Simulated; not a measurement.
# CaF2 with Sr replacing Ca: gradients before and after relaxing the atoms

Start: a supercell of CaF2 (fluorite type, Fm-3m) built from a refined structure from the COD, with all atoms left at the host's positions.

```cif
data_SrCa7F16
_symmetry_space_group_name_H-M 'Fm-3m'
_symmetry_Int_Tables_number 225
_cell_length_a 10.9240
_cell_length_b 10.9240
_cell_length_c 10.9240
_cell_angle_alpha 90.000
_cell_angle_beta 90.000
_cell_angle_gamma 90.000
loop_
_atom_site_label
_atom_site_type_symbol
_atom_site_symmetry_multiplicity
_atom_site_Wyckoff_symbol
_atom_site_fract_x
_atom_site_fract_y
_atom_site_fract_z
Sr Sr 4 a 0.0000 0.0000 0.0000
Ca2 Ca 24 d 0.2500 0.2500 0.0000
Ca8 Ca 4 b 0.5000 0.5000 0.5000
F9 F 32 f 0.1250 0.1250 0.1250
F12 F 32 f 0.6250 0.3750 0.3750
```

One atom of each set is listed; the run and its k-mesh use a cell of 24 atoms with edges of 7.72, 7.72, 7.72 Å.

Computed with an electronic-structure code: DFT, PBE, plane waves and PAW, scalar-relativistic, 420 eV cutoff, Γ-centred 3×3×3 k-points, Fermi–Dirac smearing 0.01 eV.

The largest force at the start is 0.74 eV/Å. Relaxing the ions at fixed cell moves them by 0.070 Å at most (atom 9, F) and 0.041 Å rms. End positions:

Sr (0.0000, 0.0000, 0.0000)
Ca2 (0.2500, 0.2500, 0.0000)
Ca8 (0.5000, 0.5000, 0.5000)
F9 (0.1287, 0.1287, 0.1287)
F12 (0.6243, 0.3757, 0.3757)

```csv
site,moved (Å),first shell before,first shell after,V_zz before (10²¹ V/m²),η before
Sr,0.000,8 F at 2.37 Å,8 F at 2.43 Å,0.00,–
Ca2,0.000,8 F at 2.37 Å,8 F at 2.34–2.37 Å,-0.062,0.48
F9,0.070,"1 Sr at 2.37 Å, 3 Ca at 2.37 Å","3 Ca at 2.34 Å, 1 Sr at 2.43 Å",-1.18,0.00
F12,0.013,4 Ca at 2.37 Å,4 Ca at 2.35–2.37 Å,-0.036,0.00
```

(1) How do the gradients change?

Results:

(1) 

```tsv
site	V_zz after	η after	change of V_zz
Sr	0.00	–	0.00
Ca2	-0.44	0.07	-0.38
F9	-0.85	0.00	+0.33
F12	-0.29	0.00	-0.25
```

The largest change of V_zz is on Ca2, from -0.062 to -0.44. In per cent, |V_zz| changes by -28 on F (all sites that start above 0.5). Other sites without a gradient aren't listed.

The defect repeats with the cell of 24 atoms, so it feels its images: sites between two images don't show the values beside a lone defect, and zeros or small values of η there can come from the images' arrangement. Without spin–orbit coupling (the program notes it for Sr) the gradients can shift by some per cent, and by up to a factor of two, as the program warns.
Before: The neighbours have not yet relaxed around the defect (largest force 0.74 eV/Å), so a real crystal will differ.
After: The relaxation keeps the site symmetry m-3m of the start, so the impurity can't leave its site; a start off the site could end lower.

Timing: of two timed runs behind this (inputs of 24 atoms), the shorter took 10 s of wall time and the longer 19 s, on one thread of Intel Xeon 6975P-C (Granite Rapids). Launch command: `dft run input.yaml --threads 1 --pin off --max-ram 2560MiB --backend cpu --events-out ev --progress --plain --runs-dir out`. The machines were shared, and the program was a development build.
